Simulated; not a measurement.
# P2W (C2/m): relaxation of cell and atoms with LDA

Aim: the relaxation of cell and atoms of P2W with LDA.

Everything below comes from runs of the program. Logs are shortened: lines on timing, memory, paths and dates and some standing lists are left out, and cuts for length are marked.

### 1 Starting point

The structure is monoclinic, space group C2/m (No. 12). Conventional cell: a = 8.500 Å, b = 3.168 Å, c = 7.466 Å, α = 90.00°, β = 119.37°, γ = 90.00°. W (site symmetry m) has 8 P at 2.46 to 2.64 Å as nearest neighbours. P (site symmetry m) is surrounded by 5 W at 2.49 to 2.64 Å and 3 P at 2.76 to 2.78 Å. Around P (site symmetry m) lie 1 P at 2.19 Å and 3 W at 2.46 to 2.48 Å.

### 2 Relaxation of cell and atoms, LDA

The input, input.yaml:

```yaml
crystal:
  lattice:
    - [4.25, -1.584, 0.0]
    - [4.25, 1.584, 0.0]
    - [-3.6613405039, 0.0, 6.5065921737]
  atoms:
    - { symbol: W, position: [0.1582, 0.1582, 0.7065] }
    - { symbol: W, position: [0.8418, 0.8418, 0.2935] }
    - { symbol: P, position: [0.4012, 0.4012, 0.6032] }
    - { symbol: P, position: [0.5988, 0.5988, 0.3968] }
    - { symbol: P, position: [0.862, 0.862, 0.9759] }
    - { symbol: P, position: [0.138, 0.138, 0.0241] }
hamiltonian:
  xc: lda
  pseudopotentials: { kind: paw }
kpoints:
  mp_grid: { grid: [9, 9, 4] }
scf:
  occupations: { method: fermi_dirac, width: 0.05 }
output:
  forces: true
  stress: true
  eigenvalues: true
relax:
  f_tol: 0.01
  max_steps: 40
  cell: { stress_tol: 0.05 }
```

Potentials or basis: built-in PAW.

Command:

```bash
$ dft run input.yaml --threads 2 --pin off --max-ram 5632MiB --backend cpu --events-out ev --progress --plain --runs-dir out
```

What it wrote:

```text
Warning: RAYON_NUM_THREADS=2 ignored (pool sized by the plan → 2); use --threads N
Engine: dft, aarch64-unknown-linux-gnu
Pseudopotentials: kind: paw
Pseudopotential: W, paw, valence charge 14, recommended cutoff 420 eV (normal), W.paw
Pseudopotential: P, paw, valence charge 5, recommended cutoff 420 eV (normal), P.paw
Functional definition: SPW92
  exchange = slater_x
  correlation = pw_c
Crystal: 6 atoms, lattice volume = 87.605 Å³
Basis set: ecut = 420 eV, 1737 PW (Γ)
Bands: 30, of which v1, the nominal top of the filled ones, is band 24 counted from 1 (23 counted from 0)
Symmetry: 4 space group operations
Space group: C2/m (ITA 12), of the structure as read, at distance tolerance 4.4e-5 Å
k-points: 95 of 324
Non-local potential: W, projectors of the file, l = 0: 3, l = 1: 2, l = 2: 2, l = 3: 1
Non-local potential: P, projectors of the file, l = 0: 2, l = 1: 2, l = 2: 2
PAW form: soft (Blöchl's): semilocal exchange-correlation on the pseudo side does not see the compensation charge
PAW frozen core: W, regenerated for the run's functional, and the local potential with it (the file was generated under x = pbe(κ = 0.804, μ = 0.2195149727645171), c = pbe(β = 0.06672455060314922))
PAW frozen core: P, regenerated for the run's functional, and the local potential with it (the file was generated under x = pbe(κ = 0.804, μ = 0.2195149727645171), c = pbe(β = 0.06672455060314922))
PAW one-centre angular grid: W, 590 points (default); XC on 64 Gauss nodes
PAW one-centre angular grid: P, 110 points (default); XC on 64 Gauss nodes
Initial density: superposition of atomic densities (neutral atoms: chi_scale 0, normalization atom), corrected by the library's trained network
Initial wavefunctions: pseudopotential atomic-orbital guess
Functional: x = slater, c = lda
SCF iter   1: F=—  HF=-23166.529769 eV  |F-HF|=—  |Δ(HF+E_count)|=         —  Δρ=1.16e-2  dr2=1.71e-1  ethr=1.77e-3  ⟨swp⟩=6.3  Hψ=14050  notcnv=0  defer=2
preconditioner: auto → Kerker (q_TF=auto, 2.468 Å⁻¹)  [metal: Δε(μ)=0.020 eV  Ē_g=7.917 eV  σ=0.050 eV  W_gap=0.10  n_scr=20 (ndim 8)  ℏωp=22.4 eV  f_vac=0.000  D(μ)=1.73/eV (n_scr^D=8)]
SCF iter   2: F=—  HF=-23166.498964 eV  |F-HF|=—  |Δ(HF+E_count)|=   3.08e-2  Δρ=4.70e-3  dr2=1.23e-2  ethr=3.55e-4  ⟨swp⟩=2.1  Hψ=4218  notcnv=0  defer=40
SCF iter   3: F=—  HF=-23166.496949 eV  |F-HF|=—  |Δ(HF+E_count)|=   2.01e-3  Δρ=1.87e-3  dr2=1.65e-3  ethr=2.57e-5  ⟨swp⟩=2.7  Hψ=4006  notcnv=0  defer=40
SCF iter   4: F=—  HF=-23166.496689 eV  |F-HF|=—  |Δ(HF+E_count)|=   2.60e-4  Δρ=1.55e-4  dr2=1.54e-5  ethr=3.44e-6  ⟨swp⟩=2.5  Hψ=4340  notcnv=0  defer=40
SCF iter   5: F=—  HF=-23166.496688 eV  |F-HF|=—  |Δ(HF+E_count)|=   1.05e-6  Δρ=3.16e-5  dr2=6.34e-7  ethr=3.21e-8  ⟨swp⟩=2.4  Hψ=4737  notcnv=0  defer=40
SCF iter   6: F=-23166.496688 eV  HF=-23166.496688 eV  |F-HF|=9.58e-9  |Δ(HF+E_count)|=   8.56e-8  Δρ=5.32e-6  dr2=2.76e-8  ethr=2.08e-10  ⟨swp⟩=8.0  Hψ=12945  notcnv=0
SCF 1 converged in 6 iterations: F = -23166.496688 eV  dr2 = 2.76e-8
relax step   1: F+E_penalty+E_count = -23166.49668835 eV  Δ(F+E_penalty+E_count) = +0.000e0 eV  max|allowed force component| = 1.751e-1 eV/Å  Δτ_max = 0.0000 Å  P = -5.551 GPa  Ω = 87.605 Å³  (6 SCF iters, dr2 threshold 1.00e-7 eV, accepted)
Crystal: 6 atoms, lattice volume = 84.235 Å³
Basis set: ecut = 420 eV, 1657 PW (Γ)
Initial density: handed on by an earlier stage of this run
Initial wavefunctions: those handed on with the density
iter 1 solved again at ethr=7.73e-5 eV; its pass at ethr=3.10e-3 eV (dr2=3.71e-2 eV) is discarded
SCF iter   1: F=—  HF=-23166.533971 eV  |F-HF|=—  |Δ(HF+E_count)|=         —  Δρ=3.97e-3  dr2=3.82e-2  ethr=7.73e-5  ⟨swp⟩=1.1  Hψ=15902  notcnv=0
preconditioner: auto → Kerker (q_TF=auto, 2.484 Å⁻¹)  [metal: Δε(μ)=0.014 eV  Ē_g=8.203 eV  σ=0.050 eV  W_gap=0.07  n_scr=20 (ndim 8)  ℏωp=22.9 eV  f_vac=0.000  D(μ)=1.69/eV (n_scr^D=8)]
SCF iter   2: F=—  HF=-23166.528436 eV  |F-HF|=—  |Δ(HF+E_count)|=   5.53e-3  Δρ=1.89e-3  dr2=7.86e-3  ethr=7.73e-5  ⟨swp⟩=1.4  Hψ=2933  notcnv=0
SCF iter   3: F=—  HF=-23166.526715 eV  |F-HF|=—  |Δ(HF+E_count)|=   1.72e-3  Δρ=7.02e-4  dr2=1.26e-3  ethr=1.64e-5  ⟨swp⟩=1.6  Hψ=3361  notcnv=0
SCF iter   4: F=—  HF=-23166.526433 eV  |F-HF|=—  |Δ(HF+E_count)|=   2.82e-4  Δρ=2.08e-4  dr2=4.15e-5  ethr=2.62e-6  ⟨swp⟩=2.0  Hψ=3865  notcnv=0
SCF iter   5: F=—  HF=-23166.526425 eV  |F-HF|=—  |Δ(HF+E_count)|=   7.30e-6  Δρ=4.45e-5  dr2=2.54e-6  ethr=8.65e-8  ⟨swp⟩=2.0  Hψ=4128  notcnv=0
SCF iter   6: F=-23166.526425 eV  HF=-23166.526425 eV  |F-HF|=3.88e-8  |Δ(HF+E_count)|=   4.31e-7  Δρ=7.84e-6  dr2=7.94e-8  ethr=1.25e-9  ⟨swp⟩=7.2  Hψ=12903  notcnv=0
SCF 2 converged in 6 iterations: F = -23166.526425 eV  dr2 = 7.94e-8
relax step   2: F+E_penalty+E_count = -23166.52642488 eV  Δ(F+E_penalty+E_count) = -2.974e-2 eV  max|allowed force component| = 2.757e-1 eV/Å  Δτ_max = 0.0164 Å  P = +2.709 GPa  Ω = 84.235 Å³  energy of the carried Pulay correction = +1.208e-3 eV  (6 SCF iters, dr2 threshold 6.00e-7 eV, accepted)
Crystal: 6 atoms, lattice volume = 85.345 Å³
Basis set: ecut = 420 eV, 1679 PW (Γ)
iter 1 solved again at ethr=1.78e-5 eV; its pass at ethr=3.10e-3 eV (dr2=8.56e-3 eV) is discarded
SCF iter   1: F=—  HF=-23166.543524 eV  |F-HF|=—  |Δ(HF+E_count)|=         —  Δρ=1.92e-3  dr2=8.14e-3  ethr=1.78e-5  ⟨swp⟩=1.1  Hψ=14999  notcnv=0
preconditioner: auto → Kerker (q_TF=auto, 2.479 Å⁻¹)  [metal: Δε(μ)=0.014 eV  Ē_g=8.149 eV  σ=0.050 eV  W_gap=0.07  n_scr=20 (ndim 8)  ℏωp=22.7 eV  f_vac=0.000  D(μ)=1.82/eV (n_scr^D=10)]
SCF iter   2: F=—  HF=-23166.542334 eV  |F-HF|=—  |Δ(HF+E_count)|=   1.19e-3  Δρ=9.81e-4  dr2=1.88e-3  ethr=1.70e-5  ⟨swp⟩=1.1  Hψ=2871  notcnv=0
SCF iter   3: F=—  HF=-23166.541900 eV  |F-HF|=—  |Δ(HF+E_count)|=   4.34e-4  Δρ=2.93e-4  dr2=2.50e-4  ethr=3.92e-6  ⟨swp⟩=2.3  Hψ=4158  notcnv=0
[... 15 lines left out ...]
SCF iter   1: F=—  HF=-23166.542859 eV  |F-HF|=—  |Δ(HF+E_count)|=         —  Δρ=2.82e-4  dr2=1.07e-4  ethr=2.06e-7  ⟨swp⟩=3.0  Hψ=15196  notcnv=0
preconditioner: auto → Kerker (q_TF=auto, 2.479 Å⁻¹)  [metal: Δε(μ)=0.009 eV  Ē_g=8.145 eV  σ=0.050 eV  W_gap=0.05  n_scr=20 (ndim 8)  ℏωp=22.7 eV  f_vac=0.000  D(μ)=1.77/eV (n_scr^D=8)]
SCF iter   2: F=—  HF=-23166.542840 eV  |F-HF|=—  |Δ(HF+E_count)|=   1.91e-5  Δρ=1.61e-4  dr2=3.45e-5  ethr=2.06e-7  ⟨swp⟩=1.0  Hψ=2851  notcnv=0
SCF iter   3: F=—  HF=-23166.542829 eV  |F-HF|=—  |Δ(HF+E_count)|=   1.16e-5  Δρ=2.11e-5  dr2=5.66e-7  ethr=7.19e-8  ⟨swp⟩=2.0  Hψ=4102  notcnv=0
SCF iter   4: F=-23166.542828 eV  HF=-23166.542828 eV  |F-HF|=2.85e-8  |Δ(HF+E_count)|=   1.31e-7  Δρ=8.02e-6  dr2=5.59e-8  ethr=1.19e-10  ⟨swp⟩=6.1  Hψ=13506  notcnv=0
SCF 5 converged in 4 iterations: F = -23166.542828 eV  dr2 = 5.59e-8
relax step   5: F+E_penalty+E_count = -23166.54282846 eV  Δ(F+E_penalty+E_count) = -1.200e-4 eV  max|allowed force component| = 1.218e-2 eV/Å  Δτ_max = 0.0031 Å  P = -0.003 GPa  Ω = 85.292 Å³  energy of the carried Pulay correction = +8.237e-4 eV  (4 SCF iters, dr2 threshold 5.70e-8 eV, accepted)
iter 1 solved again at ethr=1.03e-8 eV; its pass at ethr=3.10e-3 eV (dr2=4.93e-6 eV) is discarded
SCF iter   1: F=—  HF=-23166.542841 eV  |F-HF|=—  |Δ(HF+E_count)|=         —  Δρ=7.31e-5  dr2=5.51e-6  ethr=1.03e-8  ⟨swp⟩=2.2  Hψ=14303  notcnv=0
preconditioner: auto → Kerker (q_TF=auto, 2.479 Å⁻¹)  [metal: Δε(μ)=0.007 eV  Ē_g=8.145 eV  σ=0.050 eV  W_gap=0.04  n_scr=20 (ndim 8)  ℏωp=22.7 eV  f_vac=0.000  D(μ)=1.78/eV (n_scr^D=8)]
SCF iter   2: F=—  HF=-23166.542840 eV  |F-HF|=—  |Δ(HF+E_count)|=   1.10e-6  Δρ=3.98e-5  dr2=1.42e-6  ethr=1.03e-8  ⟨swp⟩=2.2  Hψ=4033  notcnv=0
SCF iter   3: F=—  HF=-23166.542840 eV  |F-HF|=—  |Δ(HF+E_count)|=   4.19e-7  Δρ=7.78e-6  dr2=7.64e-8  ethr=2.95e-9  ⟨swp⟩=2.0  Hψ=3989  notcnv=0
SCF iter   4: F=-23166.542840 eV  HF=-23166.542840 eV  |F-HF|=5.06e-10  |Δ(HF+E_count)|=   1.82e-8  Δρ=1.66e-6  dr2=1.78e-9  ethr=1.93e-11  ⟨swp⟩=5.1  Hψ=11137  notcnv=0
SCF 6 converged in 4 iterations: F = -23166.542840 eV  dr2 = 1.78e-9
relax step   6: F+E_penalty+E_count = -23166.54283977 eV  Δ(F+E_penalty+E_count) = -1.132e-5 eV  max|allowed force component| = 1.460e-3 eV/Å  Δτ_max = 0.0007 Å  P = +0.001 GPa  Ω = 85.292 Å³  energy of the carried Pulay correction = +8.239e-4 eV  (4 SCF iters, dr2 threshold 9.28e-9 eV, accepted)
Initial wavefunctions: pseudopotential atomic-orbital guess (no wavefunctions were taken with the density)
iter 1 solved again at ethr=7.21e-8 eV; its pass at ethr=3.10e-3 eV (dr2=3.46e-5 eV) is discarded
SCF iter   1: F=—  HF=-23166.542106 eV  |F-HF|=—  |Δ(HF+E_count)|=         —  Δρ=3.94e-5  dr2=1.58e-7  ethr=7.21e-8  ⟨swp⟩=3.4  Hψ=21806  notcnv=0
preconditioner: auto → Kerker (q_TF=auto, 2.479 Å⁻¹)  [metal: Δε(μ)=0.008 eV  Ē_g=8.145 eV  σ=0.050 eV  W_gap=0.04  n_scr=20 (ndim 8)  ℏωp=22.7 eV  f_vac=0.000  D(μ)=1.78/eV (n_scr^D=8)]
SCF iter   2: F=—  HF=-23166.542105 eV  |F-HF|=—  |Δ(HF+E_count)|=   3.73e-7  Δρ=2.06e-5  dr2=4.15e-8  ethr=3.29e-10  ⟨swp⟩=2.0  Hψ=5048  notcnv=0
SCF iter   3: F=—  HF=-23166.542105 eV  |F-HF|=—  |Δ(HF+E_count)|=   3.71e-8  Δρ=1.26e-6  dr2=1.39e-9  ethr=8.64e-11  ⟨swp⟩=2.0  Hψ=5083  notcnv=0
SCF iter   4: F=-23166.542105 eV  HF=-23166.542105 eV  |F-HF|=2.91e-11  |Δ(HF+E_count)|=  1.82e-10  Δρ=2.70e-7  dr2=4.43e-11  ethr=1.00e-12  ⟨swp⟩=4.5  Hψ=13048  notcnv=0
SCF 7 converged in 4 iterations: F = -23166.542105 eV  dr2 = 4.43e-11
relax step   7: F+E_penalty+E_count = -23166.54210541 eV  Δ(F+E_penalty+E_count) = +7.344e-4 eV  max|allowed force component| = 1.432e-3 eV/Å  Δτ_max = 0.0000 Å  P = -0.010 GPa  Ω = 85.292 Å³  stress off target by 2.06e-2 GPa  SCF on the basis re-selected at this cell (its energy is not comparable with the rows above)  (4 SCF iters)
basis re-selected at this cell: Δ(F+E_penalty+E_count) = +7.344e-4 eV, ΔP = -0.010 GPa vs the last step (what re-selecting the basis moved, of the pressure what is left beyond the Pulay correction that the steps carried, after the strain that the cell walked since its last selection, with what the two solves' SCF thresholds leave and, on support functions, any second-order correction that the steps lacked; it is no measure of the basis error at this ecutwfc). This SCF's stress stands 2.06e-2 GPa from its target on what of the cell is left free (relax.cell.stress_tol is 5.00e-2 GPa) and its largest allowed force component is 1.43e-3 eV/Å (relax.f_tol is 1.00e-2 eV/Å): within both
SCF converged after 4 iterations
Free energy (F): -23166.542105 eV
Harris-Foulkes:  -23166.542105 eV  (|F-HF|=2.91e-11)
Internal energy: -23166.527672 eV  (E = F + TS)
E sigma→0 (E₀):  -23166.534889 eV
Entropy (-TS):   -0.014434 eV (-2.406 meV/atom)
Fermi energy:    15.994444 eV
--- Per-component energies (eV) ---
  E_band       = -181.800817
  E_kinetic    = 1205.235686
  E_local      = -2127.057954  (includes V_loc(G=0)·N_el)
  E_nonlocal   = 151.866924
  E_hartree    = 808.516030
  E_xc         = -784.306573
  E_vxc        = -733.762580  (∫ρ·V_xc dr)
  E_paw        = -18780.461091  (= ΣΔE_a)
  E_vpaw       = -295.114757  (= ΣTr[D̂ρ^β])
  E_aug_tail   = -0.000112  (compensation charges beyond the density's cutoff)
  E_ewald      = -3641.356294
  E_core_change = 1.035712  (= ΣΔE_core)
  E_smearing   = -0.014434  (= −TS)
  E_closure    = -0.000000  (closes the sum)
  Σ components = -23166.542105   (vs F -23166.542105, Δ=0.00e0)
--- Forces (eV/Å), atoms counted from 1 ---
  atom   1  W      0.00035720     0.00000000     0.00143202
  atom   2  W     -0.00035720    -0.00000000    -0.00143202
  atom   3  P      0.00038757     0.00000000     0.00014921
  atom   4  P     -0.00038757    -0.00000000    -0.00014921
  atom   5  P      0.00001259     0.00000000    -0.00030256
  atom   6  P     -0.00001259    -0.00000000     0.00030256
  max |Σ_I F_I| component: 5.42e-20 eV/Å
--- Stress (GPa, compression-positive) ---
       -0.003369      -0.000000       0.008857
       -0.000000      -0.020568       0.000000
        0.008857       0.000000      -0.005616
  P = ⅓ Tr σ = -0.0099 GPa (-0.099 kbar)
--- Band table (eV; the first three rows and the last of 95) ---
  k-point 0: bands = ["-58.0951", "-58.0801", "-22.6403", "-22.3870", "-22.3620", "-22.3520", "-22.3337", "-22.3311", "0.3541", "2.7276", "5.0267", "7.4278", "8.0632", "9.2059", "9.3855", "12.1777", "12.3355", "12.3559", "12.6570", "12.9170", "13.6458", "13.7559", "14.1621", "15.6474", "16.4659", "17.1279", "17.8018", "18.9660", "19.8102", "20.1258"]
  k-point 1: bands = ["-58.0951", "-58.0801", "-22.6337", "-22.3927", "-22.3627", "-22.3512", "-22.3331", "-22.3330", "0.5763", "2.1734", "5.4001", "7.3759", "8.2512", "9.3606", "9.6817", "11.3348", "12.0846", "12.4450", "12.4828", "13.0561", "13.6134", "13.8060", "14.1521", "15.7806", "16.7581", "16.9853", "18.0726", "19.1422", "19.3814", "20.1127"]
  k-point 2: bands = ["-58.0950", "-58.0802", "-22.6267", "-22.3991", "-22.3634", "-22.3499", "-22.3354", "-22.3323", "1.0447", "1.4588", "5.6529", "7.3267", "8.7445", "9.4018", "9.9220", "10.6363", "12.0231", "12.3687", "12.4496", "12.9190", "12.9615", "14.4753", "14.5704", "14.9290", "17.4719", "17.8066", "18.1403", "18.3369", "18.6710", "19.6204"]
  k-point 94: bands = ["-58.0938", "-58.0789", "-22.6342", "-22.3977", "-22.3972", "-22.3660", "-22.3500", "-22.3314", "2.5014", "2.7414", "3.8287", "4.5924", "8.4209", "8.8814", "11.7354", "11.8184", "12.3638", "12.6236", "12.6311", "13.5401", "13.6529", "14.2075", "14.8452", "14.9401", "16.7529", "17.0064", "17.9985", "18.3156", "18.7033", "19.1385"]
--- Relaxed structure (6 steps of the walk, 6 accepted, 1 SCFs on fresh bases) ---
  F+E_penalty+E_count = -23166.54210541 eV   max|allowed force component| = 1.432e-3 eV/Å   (the final SCF, on the basis selected at the relaxed cell)
  cell:  # Å, volume = 85.2919 Å³
    - [4.2097723146589265, -1.5670367718930864, 0.005552737855835998]
    - [4.2097723146589265, 1.5670367718930864, 0.005552737855836003]
    - [-3.618183644042869, 1.0706702187074793e-17, 6.459804213891331]
  atoms:
    - { symbol: W, position: [0.15745021716028446, 0.15745021716028446, 0.7059788952227397] }
    - { symbol: W, position: [0.8425497828397157, 0.8425497828397157, 0.29402110477726046] }
    - { symbol: P, position: [0.39863263589142944, 0.39863263589142944, 0.6002293032907886] }
    - { symbol: P, position: [0.6013673641085706, 0.6013673641085706, 0.3997706967092116] }
    - { symbol: P, position: [0.861366839915898, 0.861366839915898, 0.974962087024255] }
    - { symbol: P, position: [0.13863316008410223, 0.13863316008410223, 0.025037912975745227] }
```

Run time: 54 s. Hardware: 2 threads of Arm Neoverse V1, shared host; peak memory 0.49 GiB.

What came out:

```yaml
Free_energy: -23166.5421 eV
Relaxed_volume: 14.22 Å³/atom
Relaxed_cell: a = 4.492 Å, b = 4.492 Å, c = 7.404 Å, α = 117.19°, β = 117.19°, γ = 40.83°
Space_group_after_relaxing_to_0.05_Å: C2/m (No. 12)
Energy_gained_by_relaxing: 7.6 meV/atom
Ionic_steps: 7
Pressure_after_relaxing: 0.0 GPa
Band_gap_on_the_k_mesh: none (metal or under the smearing width)
```

Step by step:
```tsv
step	energy change (eV)	largest force (eV/Å)	volume (Å³)
1	0.0000	0.1788	87.60
2	-0.0297	0.2977	84.23
3	-0.0452	0.0769	85.35
4	-0.0460	0.0347	85.32
5	-0.0461	0.0123	85.29
6	-0.0462	0.0015	85.29
7	-0.0454	0.0015	85.29
```

Final structure:
```cif
data_structure
_symmetry_space_group_name_H-M 'P 1'
_symmetry_Int_Tables_number 1
_cell_length_a 4.4920
_cell_length_b 4.4920
_cell_length_c 7.4041
_cell_angle_alpha 117.187
_cell_angle_beta 117.187
_cell_angle_gamma 40.834
_cell_volume 85.29
loop_
_atom_site_label
_atom_site_type_symbol
_atom_site_fract_x
_atom_site_fract_y
_atom_site_fract_z
_atom_site_occupancy
W1 W 0.15745 0.15745 0.70598 1
W2 W 0.84255 0.84255 0.29402 1
P1 P 0.39863 0.39863 0.60023 1
P2 P 0.60137 0.60137 0.39977 1
P3 P 0.86137 0.86137 0.97496 1
P4 P 0.13863 0.13863 0.02504 1
```

Levels at points of the mesh, in eV from the Fermi level:
```tsv
k point	band 20	band 21	band 22	band 23	band 24	band 25	band 26	band 27	band 28	band 29
(0.00, 0.00, 0.00)	-3.08	-2.35	-2.24	-1.83	-0.35	0.47	1.13	1.81	2.97	3.82
(0.00, 0.00, -0.50)	-3.08	-3.03	-1.52	-1.42	-1.07	1.48	1.81	2.15	2.34	2.68
```

Caveat: the plane-wave basis is chosen anew once the cell has moved, so the energies of steps on either side of that aren't comparable; the PAW data sets come from PBE, with cores solved anew for the run's functional, which leaves a small shift of forces and pressure. LDA usually gives volumes a few per cent too small.
